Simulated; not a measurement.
**AlNi$_{2}$ (P-3m1), a vibration from a frozen displacement**

Level of theory: DFT PBEsol, scalar-relativistic, plane waves, PAW. Settings: plane waves to 420 eV, k-mesh 12×12×10 (Γ-centred), Gaussian smearing 0.15 eV. No spin polarisation. A magnetic state may lie lower. Energies are free energies at this smearing, counted from the undisturbed cell; pressure is positive in compression.

Zero of the scan (relaxed at this level; it needn't be the usual structure):

```xyz
6
Lattice="3.9749 0.0000 0.0000 -1.9874 3.4424 0.0000 0.0000 0.0000 4.9060" Properties=species:S:1:pos:R:3 pbc="T T T"
Al    0.0000    2.2949    0.9448
Al    1.9874    1.1475    3.9612
Ni    0.0000    2.2949    3.3731
Ni    1.9874    1.1475    1.5330
Ni    0.0000    0.0000    2.4530
Ni    0.0000    0.0000    0.0000
```

Atom 6 (Ni) is moved by x along the Cartesian unit vector (1.000, 0.000, 0.000); the cell and all other atoms stay fixed. The cell's volume is 67.13 Å³; the moved atoms weigh 58.693 u together and the others 230.043 u.

```csv
x (Å),ΔE (meV/cell),total force on the moved atoms along the move (eV/Å),pressure (GPa)
-0.1000,32.94,0.6654,0.3405
-0.0600,11.78,0.3942,0.1416
0.0000,0.00,0.0000,0.0301
0.0800,21.01,-0.5285,0.2285
```

**Question.** What frequency belongs to this motion?

**Answer.** The force constant is k = −dF/dx = 6.586 eV/Å², from the parabola through x = -0.0600, 0 and 0.0800. In every cell the moved atoms swing against the rest, so the mass is μ = m₁m₂/(m₁ + m₂) = 46.762 u, and ν̃ = 521.5 cm⁻¹ × √(|k|/μ) = 196 cm⁻¹. The pattern needn't be a normal mode: ν̃² is then a weighted mean of the squared nonzero frequencies at the zone centre of this cell, so it lies between the lowest and the highest of them.

**Question.** How far does the harmonic law reach?

**Answer.** At x = -0.100 Å, kx²/2 = 32.93 meV against the computed 32.94 meV (+0.0 %): the well is still close to harmonic there.

In a metal these slopes depend on the k mesh and the smearing.

Cost: 4 runs of about 5.3 core-minutes in all, on Arm Neoverse V2 (shared hosts).